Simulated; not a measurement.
**Electric field gradients in Rb₂Pb₂O₃**

The cell is a computed structure from the Materials Project (it need not be an observed phase), taken as it stands.

Space group I2_13 (No. 199); a = 8.7642 Å.

```csv
site,Wyckoff,site symmetry,x,y,z
Rb,8a,.3.,0.2342,0.2342,0.2342
Pb,8a,.3.,0.0019,0.0019,0.0019
O,12b,2..,0.5000,0.7500,0.4756
```

One atom of each set is listed; the run and its k-mesh use a cell of 14 atoms with edges of 7.59, 7.59, 7.59 Å.

The numbers come from a DFT calculation (PBE, plane waves and PAW, with spin–orbit coupling, 420 eV cutoff, Γ-centred 4×4×4 k-points, Fermi–Dirac smearing 0.02 eV).

V_zz is the principal component of the electric field gradient with the largest magnitude, η = (V_xx − V_yy)/V_zz and C_Q = eQV_zz/h. ν_Q = 3|C_Q|/[2I(2I − 1)].

⁸⁷Rb: I = 3/2, Q = 133.5 mb; ¹⁷O: I = 5/2, Q = -25.58 mb. Nuclear quadrupole moments: year-2017 set (Pyykkö).

```csv
site,atoms,first shell,C_Q (MHz),η,ν_Q (MHz)
Rb,4,6 O at 2.97–3.06 Å,6.88,0.00,3.44
O,6,"2 Pb at 2.19 Å, angle 168°; also 4 Rb at 2.97–3.06 Å",-6.42,0.07,0.962
```

An axis of threefold or higher order runs through Rb, so V_zz lies along it and η is zero. At O V_zz points along the line of its two bonds (within 1°).

Pb has no stable isotope with a ground-state quadrupole moment in the table, so these sites are left out.

Hardware: 1 thread of Intel Xeon 6975P-C (Granite Rapids) (x86_64; 48 cores open to the job, memory cap 2.5 GiB, no GPU), a shared host with a load of 0.5 a core. Wall time 2.1 min, CPU time 2.1 min, peak memory 1.8 GiB.
